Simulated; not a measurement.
Input and command of a plane-wave DFT calculation:

```yaml
crystal:
  lattice:
    - [4.9463964687, 0.0, 0.0]
    - [0.0, 4.9463964687, 0.0]
    - [0.0, 0.0, 3.3404683282]
  atoms:
    - { symbol: V, position: [0.0, 0.0, 0.0], spin: 2.54 }
    - { symbol: V, position: [0.5, 0.5, 0.5], spin: 2.54 }
    - { symbol: F, position: [0.3060765829, 0.3060765829, 0.0] }
    - { symbol: F, position: [0.1939234171, 0.8060765829, 0.5] }
    - { symbol: F, position: [0.6939234171, 0.6939234171, 0.0] }
    - { symbol: F, position: [0.8060765829, 0.1939234171, 0.5] }
basis:
  ecutwfc: 420
kpoints:
  mp_grid: { grid: [6, 6, 8] }
hamiltonian:
  xc: pbe
  hubbard: { sites: [{ species: V, l: d, u_eff: 3.25 }] }
scf:
  occupations: { method: gaussian, width: 0.02 }
output:
  forces: true
  stress: true
  eigenvalues: true
  populations: true
magnetization:
  spin_polarized: true
relax:
  adjacent_minimum: "off"
  f_tol: 0.01
  max_steps: 30
  cell: { stress_tol: 0.1, fix: [volume] }
```

```bash
dft run input.yaml --threads 1 --pin off --max-ram 2560MiB --backend cpu --events-out ev --progress --plain --runs-dir out
```

Processor: Arm Neoverse V2, 1 thread, on a host shared with other jobs.

Q: How long does it run, and how much memory does it take?

A: About 90 s on 1 thread of Arm Neoverse V2 (shared host), peak memory 0.64 GiB. It solves 36 bands at 50 k points (the mesh reduced by the symmetry that the task leaves, which can be less than the crystal's) with about 1599 plane waves, in 34 SCF iterations over 4 ionic steps.
